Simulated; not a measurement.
Input for the program (plane-wave DFT, PAW):

```yaml
crystal:
  lattice:
    - [5.4284180727, 0.0, 0.0]
    - [-2.7142090363, 4.7011479533, 0.0]
    - [0.0, 0.0, 4.2544105049]
  atoms:
    - { symbol: Rh, position: [0.5, 0.0, 0.0] }
    - { symbol: Rh, position: [0.5, 0.5, 0.0] }
    - { symbol: Rh, position: [0.0, 0.5, 0.0] }
    - { symbol: Pb, position: [0.3333333333, 0.6666666667, 0.5] }
    - { symbol: Pb, position: [0.6666666667, 0.3333333333, 0.5] }
    - { symbol: Pb, position: [0.0, 0.0, 0.0] }
basis:
  ecutwfc: 420
kpoints:
  mp_grid: { grid: [6, 6, 8] }
hamiltonian:
  xc: pbesol
scf:
  occupations: { method: gaussian, width: 0.1 }
output:
  forces: true
  stress: true
  eigenvalues: true
relax:
  adjacent_minimum: "off"
  f_tol: 0.01
  max_steps: 30
  cell: { stress_tol: 0.1, fix: [volume] }
```

Launched with
```bash
dft run input.yaml --threads 2 --pin off --max-ram 5120MiB --backend cpu --events-out ev --progress --plain --runs-dir out
```

Computed with DFT PBEsol, scalar-relativistic, plane waves, PAW.

From the run's log, abridged (iterations and final results):

```
SCF iter   1: F=—  HF=-54280.608118 eV  |F-HF|=—  |Δ(HF+E_count)|=         —  Δρ=1.07e-2  dr2=1.54e-1  ethr=1.77e-3  ⟨swp⟩=8.6  Hψ=8992  notcnv=0  defer=11
SCF iter   2: F=—  HF=-54280.609196 eV  |F-HF|=—  |Δ(HF+E_count)|=   1.08e-3  Δρ=1.10e-2  dr2=1.40e-1  ethr=1.66e-4  ⟨swp⟩=2.1  Hψ=4010  notcnv=0  defer=101
SCF iter   3: F=—  HF=-54280.580609 eV  |F-HF|=—  |Δ(HF+E_count)|=   2.86e-2  Δρ=6.73e-4  dr2=2.61e-4  ethr=1.51e-4  ⟨swp⟩=2.1  Hψ=2634  notcnv=0  defer=101
SCF iter   4: F=—  HF=-54280.580506 eV  |F-HF|=—  |Δ(HF+E_count)|=   1.03e-4  Δρ=1.54e-4  dr2=2.10e-5  ethr=2.80e-7  ⟨swp⟩=3.0  Hψ=3854  notcnv=0  defer=101
SCF iter   5: F=—  HF=-54280.580524 eV  |F-HF|=—  |Δ(HF+E_count)|=   1.80e-5  Δρ=4.02e-5  dr2=2.78e-6  ethr=2.26e-8  ⟨swp⟩=2.0  Hψ=2950  notcnv=0  defer=101
SCF iter   6: F=—  HF=-54280.580524 eV  |F-HF|=—  |Δ(HF+E_count)|=   4.26e-8  Δρ=1.55e-5  dr2=3.44e-7  ethr=2.98e-9  ⟨swp⟩=2.0  Hψ=2852  notcnv=0  defer=101
SCF iter   7: F=-54280.580524 eV  HF=-54280.580524 eV  |F-HF|=3.05e-8  |Δ(HF+E_count)|=   4.16e-8  Δρ=4.79e-6  dr2=4.54e-8  ethr=1.08e-10  ⟨swp⟩=12.0  Hψ=9884  notcnv=0
SCF 1 converged in 7 iterations: F = -54280.580524 eV  dr2 = 4.54e-8
relax step   1: F+E_penalty+E_count = -54280.58052362 eV  Δ(F+E_penalty+E_count) = +0.000e0 eV  max|allowed force component| = 7.401e-17 eV/Å  Δτ_max = 0.0000 Å  P = +23.118 GPa  Ω = 108.572 Å³  fix = [volume]  reactions: volume +23.118 GPa (7 SCF iters, dr2 threshold 1.00e-7 eV, accepted)
Initial density: handed on by an earlier stage of this run
Initial wavefunctions: those handed on with the density
SCF iter   1: F=—  HF=-54280.580543 eV  |F-HF|=—  |Δ(HF+E_count)|=         —  Δρ=1.73e-4  dr2=3.86e-5  ethr=4.34e-8  ⟨swp⟩=3.1  Hψ=9198  notcnv=0
SCF iter   2: F=—  HF=-54280.580552 eV  |F-HF|=—  |Δ(HF+E_count)|=   9.74e-6  Δρ=8.71e-5  dr2=9.33e-6  ethr=4.15e-8  ⟨swp⟩=2.0  Hψ=3442  notcnv=0
SCF iter   3: F=—  HF=-54280.580550 eV  |F-HF|=—  |Δ(HF+E_count)|=   2.27e-6  Δρ=3.11e-5  dr2=1.69e-6  ethr=1.00e-8  ⟨swp⟩=2.5  Hψ=3516  notcnv=0
SCF iter   4: F=—  HF=-54280.580550 eV  |F-HF|=—  |Δ(HF+E_count)|=   2.34e-7  Δρ=8.25e-6  dr2=1.07e-7  ethr=1.81e-9  ⟨swp⟩=2.1  Hψ=2471  notcnv=0
SCF iter   5: F=-54280.580550 eV  HF=-54280.580550 eV  |F-HF|=5.76e-9  |Δ(HF+E_count)|=   2.78e-8  Δρ=2.64e-6  dr2=1.29e-8  ethr=8.41e-11  ⟨swp⟩=7.4  Hψ=8321  notcnv=0
SCF 2 converged in 5 iterations: F = -54280.580550 eV  dr2 = 1.29e-8
relax step   2: F+E_penalty+E_count = -54280.58054985 eV  Δ(F+E_penalty+E_count) = -2.623e-5 eV  max|allowed force component| = 1.002e-16 eV/Å  Δτ_max = 0.0000 Å  P = +23.114 GPa  Ω = 108.572 Å³  energy of the carried Pulay correction = +1.995e-6 eV  fix = [volume]  reactions: volume +23.114 GPa (5 SCF iters, dr2 threshold 7.82e-8 eV, accepted)
SCF iter   1: F=—  HF=-54280.580571 eV  |F-HF|=—  |Δ(HF+E_count)|=         —  Δρ=7.42e-5  dr2=6.64e-6  ethr=7.25e-9  ⟨swp⟩=3.1  Hψ=9246  notcnv=0
SCF iter   2: F=—  HF=-54280.580587 eV  |F-HF|=—  |Δ(HF+E_count)|=   1.54e-5  Δρ=3.60e-5  dr2=1.60e-6  ethr=7.14e-9  ⟨swp⟩=2.0  Hψ=3442  notcnv=0
SCF iter   3: F=—  HF=-54280.580586 eV  |F-HF|=—  |Δ(HF+E_count)|=   4.07e-7  Δρ=1.20e-5  dr2=2.46e-7  ethr=1.72e-9  ⟨swp⟩=2.5  Hψ=3470  notcnv=0
SCF iter   4: F=-54280.580586 eV  HF=-54280.580586 eV  |F-HF|=7.31e-9  |Δ(HF+E_count)|=   3.60e-8  Δρ=3.01e-6  dr2=1.39e-8  ethr=5.06e-11  ⟨swp⟩=5.5  Hψ=9629  notcnv=0
SCF 3 converged in 4 iterations: F = -54280.580586 eV  dr2 = 1.39e-8
relax step   3: F+E_penalty+E_count = -54280.58058615 eV  Δ(F+E_penalty+E_count) = -3.629e-5 eV  max|allowed force component| = 1.187e-16 eV/Å  Δτ_max = 0.0000 Å  P = +23.116 GPa  Ω = 108.572 Å³  energy of the carried Pulay correction = +1.123e-6 eV  fix = [volume]  reactions: volume +23.116 GPa (4 SCF iters, dr2 threshold 4.70e-8 eV, accepted)
Initial wavefunctions: pseudopotential atomic-orbital guess (no wavefunctions were taken with the density)
SCF iter   1: F=—  HF=-54280.580557 eV  |F-HF|=—  |Δ(HF+E_count)|=         —  Δρ=3.34e-5  dr2=4.00e-8  ethr=1.65e-8  ⟨swp⟩=5.2  Hψ=15587  notcnv=0
SCF iter   2: F=—  HF=-54280.580574 eV  |F-HF|=—  |Δ(HF+E_count)|=   1.63e-5  Δρ=3.31e-6  dr2=1.11e-8  ethr=4.30e-11  ⟨swp⟩=3.1  Hψ=4032  notcnv=0
SCF iter   3: F=—  HF=-54280.580574 eV  |F-HF|=—  |Δ(HF+E_count)|=   2.07e-9  Δρ=1.88e-6  dr2=3.34e-9  ethr=1.20e-11  ⟨swp⟩=2.1  Hψ=3589  notcnv=0
SCF iter   4: F=—  HF=-54280.580574 eV  |F-HF|=—  |Δ(HF+E_count)|=  5.31e-10  Δρ=5.72e-7  dr2=2.59e-10  ethr=3.59e-12  ⟨swp⟩=2.0  Hψ=2518  notcnv=0
SCF iter   5: F=-54280.580574 eV  HF=-54280.580574 eV  |F-HF|=4.37e-11  |Δ(HF+E_count)|=    0.00e0  Δρ=2.64e-7  dr2=2.98e-11  ethr=1.00e-12  ⟨swp⟩=8.5  Hψ=8514  notcnv=0
SCF 4 converged in 5 iterations: F = -54280.580574 eV  dr2 = 2.98e-11
SCF converged after 5 iterations
Free energy (F): -54280.580574 eV
Harris-Foulkes:  -54280.580574 eV  (|F-HF|=4.37e-11)
Internal energy: -54280.570260 eV  (E = F + TS)
E sigma→0 (E₀):  -54280.575417 eV
Entropy (-TS):   -0.010314 eV (-1.719 meV/atom)
Fermi energy:    18.082498 eV
--- Per-component energies (eV) ---
  E_band       = -282.461816
  E_kinetic    = 2631.568550
  E_local      = -9207.954615  (includes V_loc(G=0)·N_el)
  E_nonlocal   = 2139.011187
  E_hartree    = 3628.558944
  E_xc         = -1326.176557
  E_vxc        = -1243.091499  (∫ρ·V_xc dr)
  E_paw        = -41362.382612  (= ΣΔE_a)
  E_vpaw       = -1859.116272  (= ΣTr[D̂ρ^β])
  E_aug_tail   = 0.002773  (compensation charges beyond the density's cutoff)
  E_ewald      = -10784.212878
  E_core_change = 1.014949  (= ΣΔE_core)
  E_smearing   = -0.010314  (= −TS)
--- Forces (eV/Å), atoms counted from 1 ---
  atom   1  Rh     0.00000000     0.00000000     0.00000000
  atom   2  Rh     0.00000000     0.00000000     0.00000000
  atom   3  Rh     0.00000000     0.00000000     0.00000000
  atom   4  Pb     0.00000000     0.00000000     0.00000000
  atom   5  Pb     0.00000000     0.00000000     0.00000000
  atom   6  Pb     0.00000000     0.00000000     0.00000000
--- Stress (GPa, compression-positive) ---
       23.115671       0.000000       0.000000
        0.000000      23.115671       0.000000
        0.000000       0.000000      23.116016
  P = ⅓ Tr σ = 23.1158 GPa (231.158 kbar)
--- Band table (eV; the first three rows and the last of 35) ---
  k-point 0: bands = ["-60.0645", "-60.0113", "-60.0113", "-28.3733", "-28.1208", "-28.1142", "-28.1142", "-28.0638", "-28.0638", "-27.8437", "-27.8437", "-27.8426", "0.7677", "0.8784", "0.8784", "0.9338", "0.9338", "0.9402", "0.9488", "0.9488", "1.0625", "1.0625", "1.1151", "1.1151", "1.1350", "1.1508", "1.1508", "5.5467", "8.7396", "11.0101", "12.4464", "13.1148", "13.1148", "13.1362", "14.3605", "14.3605", "15.2088", "15.2088", "15.7882", "15.7882", "16.0217", "16.9219", "17.0795", "17.0795", "17.1114", "17.1114", "18.4250", "18.9574", "20.5527", "20.5527", "21.4878", "22.3613", "22.9984", "22.9984", "24.1600", "26.0625"]
  k-point 1: bands = ["-60.0644", "-60.0113", "-60.0113", "-28.3726", "-28.1221", "-28.1143", "-28.1143", "-28.0636", "-28.0636", "-27.8438", "-27.8438", "-27.8426", "0.7862", "0.8791", "0.8791", "0.9218", "0.9218", "0.9448", "0.9449", "0.9449", "1.0755", "1.0755", "1.0903", "1.0903", "1.1228", "1.1733", "1.1733", "5.6950", "8.7330", "10.5722", "12.9312", "13.1287", "13.2869", "13.2869", "14.3878", "14.3878", "14.9127", "14.9127", "15.5518", "16.0982", "16.0982", "16.9029", "17.0823", "17.0823", "17.0848", "17.0848", "18.4361", "18.9577", "20.1662", "20.1662", "20.8470", "22.9120", "22.9120", "23.1786", "23.3144", "25.5543"]
  k-point 2: bands = ["-60.0643", "-60.0114", "-60.0114", "-28.3708", "-28.1250", "-28.1146", "-28.1146", "-28.0633", "-28.0633", "-27.8439", "-27.8439", "-27.8425", "0.8318", "0.8475", "0.8475", "0.9054", "0.9054", "0.9550", "0.9642", "0.9642", "1.0696", "1.0696", "1.0917", "1.0917", "1.0935", "1.1960", "1.1960", "6.1246", "8.6584", "10.0015", "12.3345", "13.6932", "13.6932", "14.4078", "14.5033", "14.5033", "14.5634", "14.5634", "14.8857", "16.5481", "16.5481", "16.8577", "17.0273", "17.0273", "17.0964", "17.0964", "18.1454", "18.9585", "19.1358", "19.1358", "20.0228", "21.6988", "22.6429", "22.6429", "24.9708", "24.9708"]
  k-point 34: bands = ["-60.0377", "-60.0377", "-60.0114", "-28.1700", "-28.1700", "-28.0961", "-28.0961", "-28.0628", "-28.0307", "-27.9330", "-27.9194", "-27.9194", "0.7293", "0.7959", "0.8453", "0.8453", "0.9390", "0.9390", "1.0099", "1.0562", "1.0562", "1.1079", "1.1381", "1.1381", "1.1719", "1.1719", "1.3169", "8.3502", "8.3502", "9.0888", "12.4603", "12.7265", "12.7265", "13.9020", "13.9020", "14.4588", "14.6665", "14.6665", "15.3185", "15.3185", "15.9291", "16.4095", "16.6239", "16.6239", "16.7898", "16.7898", "17.2977", "17.5057", "19.4154", "21.7425", "21.7425", "23.0990", "23.0990", "23.1493", "25.8504", "27.5222"]
--- Relaxed structure (3 steps of the walk, 3 accepted, 1 SCFs on fresh bases) ---
  F+E_penalty+E_count = -54280.58057352 eV   max|allowed force component| = 1.126e-16 eV/Å   (the final SCF, on the basis selected at the relaxed cell)
  cell:  # Å, volume = 108.5717 Å³
    - [5.43027661, 0.0, 0.0]
    - [-2.71513830, 4.70275749, 0.0]
    - [0.0, 0.0, 4.25149881]
  atoms:
    - { symbol: Rh, position: [0.5, 0.0, 0.0] }
    - { symbol: Rh, position: [0.5, 0.50000000, 0.0] }
    - { symbol: Rh, position: [0.0, 0.50000000, 0.0] }
    - { symbol: Pb, position: [0.33333333, 0.66666666, 0.50000000] }
    - { symbol: Pb, position: [0.66666666, 0.33333333, 0.50000000] }
    - { symbol: Pb, position: [0.0, 0.0, 0.0] }
```

The relaxation met its thresholds.

The run took 24 s on 2 threads of Arm Neoverse V2, on a shared host, peak memory 0.5 GiB.

Spin–orbit coupling is left out, which can shift energies with elements as heavy as these.